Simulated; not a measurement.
Trial inputs on YZn

All trials start from this input:

```yaml
crystal:
  lattice:
    - [0.0, 2.962987, 2.962987]
    - [2.962987, 0.0, 2.962987]
    - [2.962987, 2.962987, 0.0]
  atoms:
    - { symbol: "Y", position: [0.0, 0.0, 0.0] }
    - { symbol: Zn, position: [0.5, 0.5, 0.5] }
basis:
  ecutwfc: 420
kpoints:
  mp_grid: { grid: [8, 8, 8] }
hamiltonian:
  xc: pbe
scf:
  occupations: { method: gaussian, width: 0.1 }
output:
  forces: true
  stress: true
  eigenvalues: true
```

Command:

```bash
dft run input.yaml --threads 1 --pin off --max-ram 1331MiB --backend cpu --events-out ev --progress --plain --runs-dir out
```

The run converges in 6 SCF iterations on 29 irreducible k-points: pressure -0.18 GPa, no gap.

These settings were drawn at random to show what each does; none of the numbers is a converged property of the crystal. Each trial's input is given as a difference from the reference's; energies are extrapolated to zero smearing where there is one, and pressure is positive in compression. Charged cells sit in a uniform background, and their pressures hang on that convention.

Trial 1:

```diff
 basis:
-  ecutwfc: 420
+  ecutwfc: 450
 hamiltonian:
-  xc: pbe
+  xc: pbesol
 scf:
+  mixing: { algorithm: broyden, preconditioner: kerker_dos }
+  initial_density: { chi_scale: 0, normalization: atom }
+  max_iter: 99
```

What happens?

The run converges in 10 SCF iterations on 29 irreducible k-points: pressure -2.58 GPa, no gap.

Trial 2:

```diff
 crystal:
   atoms:
-    - { symbol: "Y", position: [0.0, 0.0, 0.0] }
+    - { symbol: "Y", position: [0.0, 0.0, 0.0], spin: 3.0 }
-basis:
-  ecutwfc: 420
+basis: {}
 kpoints:
-  mp_grid: { grid: [8, 8, 8] }
+  mp_grid: { grid: [1, 1, 1], shift: [0.5, 0.5, 0.5] }
 scf:
-  occupations: { method: gaussian, width: 0.1 }
+  occupations: { method: cold, width: "0.005 Ry" }
+  lower_state_search: "off"
 output:
-  stress: true
+  stress: false
+  populations: true
+magnetization:
+  spin_polarized: true
+  magnetic_field: 100
```

What does the program give?

The run converges in 14 SCF iterations on 1 irreducible k-point: no gap, cell moment 1.00 μB (in the typed magnetic field). It warns that the state wasn't tested for a lower one.

Trial 3:

```diff
 hamiltonian:
+  hubbard: { sites: [{ species: "Y", l: d, u_eff: 1.5 }] }
```

How does this run end?

The run converges in 8 SCF iterations on 29 irreducible k-points: pressure 1.36 GPa, no gap. It warns that the count of filled bands differs between k-points. Under a U the state reached may not be the lowest.

Trial 4:

```diff
+total_charge: 2
 basis:
-  ecutwfc: 420
+  ecutwfc: "10 Ha"
 kpoints:
-  mp_grid: { grid: [8, 8, 8] }
+  mp_grid: { kspacing: 1.2 }
+  band_path: { path: [[0, 0, 0], [0.5, 0, 0], [0.5, 0.5, 0.5]], npoints: 8 }
 hamiltonian:
-  xc: pbe
+  xc: r2scan
+  dispersion: none
 scf:
+  max_iter: 80
+  convergence: { dr2_threshold: "1e-9 eV" }
```

What does the program give?

The run converges in 10 SCF iterations on 3 irreducible k-points: pressure 22.87 GPa (with the neutralising background of the charged cell) (unreliable at so low a cutoff), no gap. It warns that the cutoff lies under the recommended one, 500 eV for these potentials; that the SCF threshold is loose for the stress.

Trial 5:

```diff
 kpoints:
-  mp_grid: { grid: [8, 8, 8] }
+  mp_grid: { grid: [8, 1, 8] }
 hamiltonian:
-  xc: pbe
+  xc: lda
+  dispersion: d3bj
 scf:
-  occupations: { method: gaussian, width: 0.1 }
+  occupations: { method: fermi_dirac, width: "1000 K" }
+  max_iter: 73
+relax:
+  adjacent_minimum: "off"
+  constraints: [{ sites: [0, 1] }]
```

What does the program give?

The program refuses the input:

```text
Error: invalid value for `relax.constraints`: every degree of freedom is frozen — there is nothing to relax (a `cell:` block would make this a fixed-fractional-coordinate cell relaxation)
```

Next try, with these keys changed back:

```diff
-relax:
-  adjacent_minimum: "off"
-  constraints: [{ sites: [0, 1] }]
```

The run converges in 8 SCF iterations on 21 irreducible k-points: pressure -7.29 GPa, no gap. It warns that the dispersion damping is borrowed from another functional; that the mesh lowers the symmetry.

Trial 6:

```diff
 basis:
-  ecutwfc: 420
+  ecutwfc: 360
+  precision: f64
 kpoints:
-  mp_grid: { grid: [8, 8, 8] }
+  mp_grid: { grid: [2, 2, 2], shift: [0.5, 0.5, 0] }
 scf:
-  occupations: { method: gaussian, width: 0.1 }
+  occupations: { method: fermi_dirac, width: 0.023 }
+  lower_state_search: "off"
+relax:
+  adjacent_minimum: "off"
+  f_tol: 0.004
+  max_steps: 30
```

What does the program give?

The relaxation ends after 1 step and 6 SCF iterations, 0.00 meV per atom in free energy under its start, at 26.01 Å³/atom: energy 177 meV per atom above the reference, pressure 0.25 GPa, no gap. It warns that the cutoff lies under the recommended one, 420 eV for these potentials; that the SCF threshold is loose for the stress; that the mesh lowers the symmetry.

Trial 7:

```diff
 basis:
-  ecutwfc: 420
+  ecutwfc: 200
 scf:
-  occupations: { method: gaussian, width: 0.1 }
+  occupations: { method: gaussian, width: 0.28 }
```

How does this run end?

The run converges in 8 SCF iterations on 29 irreducible k-points: energy 3.55 eV per atom above the reference, pressure 0.75 GPa (unreliable at so low a cutoff), no gap. It warns that the cutoff lies under the recommended one, 420 eV for these potentials.

Trial 8:

```diff
 crystal:
   lattice:
-    - [0.0, 2.962987, 2.962987]
-    - [2.962987, 0.0, 2.962987]
-    - [2.962987, 2.962987, 0.0]
+    - [0.0, 2.992325413, 2.992325413]
+    - [2.992325413, 0.0, 2.992325413]
+    - [2.992325413, 2.992325413, 0.0]
+total_charge: 1
 basis:
+  ecutrho_ratio: 4
 kpoints:
-  mp_grid: { grid: [8, 8, 8] }
+  mp_grid: { grid: [2, 7, 3], shift: [0.5, 0.5, 0] }
 hamiltonian:
-  xc: pbe
+  xc: lda
 scf:
-  occupations: { method: gaussian, width: 0.1 }
+  occupations: { method: fermi_dirac, width: "300 K" }
+  mixing: { algorithm: diis }
+  initial_density: { chi_scale: 0, normalization: atom }
+  max_iter: 62
```

What happens?

The program refuses the input:

```text
Error: YAML parse error: error: line 19 column 24: unknown variant `diis`, expected one of auto, anderson, broyden, msr1
```

Next try, with these keys changed back:

```diff
 scf:
-  mixing: { algorithm: diis }
-  initial_density: { chi_scale: 0, normalization: atom }
```

The run converges in 10 SCF iterations on 21 irreducible k-points: pressure 5.99 GPa (with the neutralising background of the charged cell), no gap. It warns that the mesh lowers the symmetry.

Trial 9:

```diff
 kpoints:
-  mp_grid: { grid: [8, 8, 8] }
+  mp_grid: { grid: [1, 8, 5], shift: [0.01, 0.38, 0.18] }
 scf:
-  occupations: { method: gaussian, width: 0.1 }
+  occupations: { method: tetrahedron }
+  max_iter: 300
```

How does this run end?

The run converges in 8 SCF iterations on 40 irreducible k-points: energy 24.0 meV per atom below the reference, pressure -1.03 GPa, no gap. It warns that the printed bands weren't solved further after the SCF; that the mesh lowers the symmetry; that forces and stress under tetrahedra may miss the energy's slope.

Trial 10:

```diff
 kpoints:
-  mp_grid: { grid: [8, 8, 8] }
+  mp_grid: { grid: [4, 9, 3], shift: [0.5, 0.5, 0.5] }
 scf:
-  occupations: { method: gaussian, width: 0.1 }
+  occupations: { method: fixed }
+  max_iter: 80
+  convergence: { dr2_threshold: "1e-6 eV" }
```

What happens?

The program refuses the input:

```text
Error: inconsistent input (scf.occupations.method, magnetization): a σ = 0 step fill (method: fixed, or a smearing width below the step floor) cannot realise an odd electron count (23) without a locked total moment — the per-k integer fill puts the same N_el/2 bands in each spin channel …
```

Next try, with these keys changed back:

```diff
 scf:
-  occupations: { method: fixed }
+  occupations: { method: gaussian, width: 0.1 }
```

The run converges in 6 SCF iterations on 54 irreducible k-points: energy 30.3 meV per atom above the reference, pressure -0.26 GPa, no gap. It warns that the SCF threshold is loose for the forces; that the SCF threshold is loose for the stress; that the mesh lowers the symmetry.

Wall-clock times with 2 atoms in the input, where recorded: PBE relaxation, 1.6 s; LDA+D3(BJ) single point, 2.5 s; PBE single point (5 runs), 2.3 to 5.1 s each; LDA single point, 3.7 s; r2SCAN single point, 3.8 s; PBEsol single point, 5.1 s; PBE+U single point, 5.7 s. They ran on one thread (processor not recorded). The times give a sense of scale, and aren't a controlled comparison. The program was a development build.
